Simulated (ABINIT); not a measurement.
Runs of ABINIT 10.8.3 (patched build) on MnO. The structure is cubic, space group Fm-3m (No. 225). Conventional cell: a = 4.448 Å, b = 4.448 Å, c = 4.448 Å, α = 90.00°, β = 90.00°, γ = 90.00°. Mn (site symmetry m-3m) has 6 O at 2.22 Å as nearest neighbours. O (site symmetry m-3m) is surrounded by 6 Mn at 2.22 Å. The cell is a database's computed one.

| task | level | potentials or basis | cell | k mesh | cutoff (eV) | fine-grid cutoff | cell freedom (optcell) | optimiser (ionmov) | cutoff smearing ecutsm (Ha) | force stop (Ha/bohr) | gap on the mesh (eV) | pressure (GPa) | moment (μB) | relaxed volume (Å³/atom) |
| --- | --- | --- | --- | --- | --- | --- | --- | --- | --- | --- | --- | --- | --- | --- |
| single point | LDA | JTH PAW LDA v2.0 | cell relaxed | 8 × 8 × 8 | 707 | 1306.15 eV | - | - | - | - | none | -0.6 | 3.93 | - |
| single point | LDA | PseudoDojo NC SR LDA v0.4.1 standard | cell relaxed | 8 × 8 × 8 | 1306 | - | - | - | - | - | none | 0.0 | 3.99 | - |
| relaxation of cell and atoms | LDA | JTH PAW LDA v2.0 | relaxed | 8 × 8 × 8 | 707 | 1306.15 eV | 2 | 2 | 0.5 | 2e-05 | none | 0.0 | 3.93 | 9.33 |
| relaxation of cell and atoms | LDA | PseudoDojo NC SR LDA v0.4.1 standard | relaxed | 8 × 8 × 8 | 1306 | - | 2 | 2 | 0.5 | 2e-05 | none | 0.0 | 3.99 | 9.31 |
| optical spectrum | PBEsol | PseudoDojo NC SR PBEsol v0.4.1 standard | as given | 6 × 6 × 6, with 4 shifts | 1143 | - | - | - | - | - | - | -8.2 | 4.81 | - |
| single point | PBEsol | PseudoDojo NC SR PBEsol v0.4.1 standard | as given | 8 × 8 × 8 | 1143 | - | - | - | - | - | none | (b) | 4.81 | - |
| phonons | LDA | JTH PAW LDA v2.0 | cell relaxed at zero pressure by an earlier run | 6 × 6 × 6, with 4 shifts | 707 | 1306.15 eV | - | - | 0.5 | - | - | (a) | 4.06 | - |

Alike in all rows: spin collinear, ferromagnetic start; smearing fermi-dirac 0.05 eV.

Estimate the missing entries.

(a) 2.8; (b) -8.4.

Caveats: a cell with one magnetic atom can't hold antiferromagnetic order, which such compounds often take; semilocal functionals often make such compounds metallic where correlation or magnetic order opens a gap, which also shifts bond lengths (some runs); the volume moved by over 15 % (some runs); the intraband (Drude) term is left out (some runs); spectra need much finer meshes, so this one isn't converged (some runs); independent-particle spectra lack excitons (some runs); the mesh is coarse for a metal's response (some runs).

A gap of «none» marks a metal or a gap under the smearing width.

Runs at the PBE level aren't shown here.

Time and hardware: 7 timed runs behind this took 8.7 s to 4.4 min of wall time each (median 93 s), on 1 to 4 threads or MPI ranks of Arm Neoverse N1 or Arm Neoverse V2. For example: LDA single point (2 runs, 2 atoms), 8.7 to 16 s each on 4 MPI ranks; LDA phonon run, 93 s on 4 MPI ranks; PBEsol single point (2 atoms), 1.8 min on one thread; LDA cell relaxation (2 runs, 2 atoms), 55 s to 3.2 min each on 4 MPI ranks. The times give a sense of scale, and aren't a controlled comparison. The hosts were shared with other jobs.
